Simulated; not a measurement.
## NbRh: the effect of functional

NbRh:

```
Rh Nb
1.0
     2.80359    0.00000    0.00000
     0.00000    2.80359    0.00000
     0.00000    0.00000    3.75752
Rh Nb
1 1
Direct
  0.50000 0.50000 0.50000
  0.00000 0.00000 0.00000
```

The cell isn't the ideal one: volume scaled by 0.96.

Alike in all runs:

| Property | Result |
| --- | --- |
| Program | unnamed code |
| Task | single point |
| Potentials or basis | built-in PAW |
| k mesh | 9 × 9 × 7 |
| Occupations | fermi-dirac, width 0.05 eV |
| Spin | no spin polarisation |

Q: One run gave: pressure 14.8 GPa. Which functional did it use?
A. PBEsol
B. r2SCAN
C. LDA

A: B.

| functional | cutoff | pressure (GPa) |
| --- | --- | --- |
| LDA | 420 eV (not typed: the program's choice for these potentials) | 4.3 |
| PBEsol | 420 eV (not typed: the program's choice for these potentials) | 9.6 |
| r2SCAN | 500 eV (not typed: the program's choice for these potentials) | 14.8 |

Caveats: the PAW data sets come from PBE, with cores solved anew for the run's functional, which leaves a small shift of forces and pressure.

Wall-clock times with 2 atoms in the input: PBEsol single point, 1.4 s; LDA single point, 1.4 s; r2SCAN single point, 3.4 s. They ran on 2 threads of AMD EPYC (Zen 3). Each time covers all that its run computed. The hosts were shared, so the times are rough. The program was a development build.
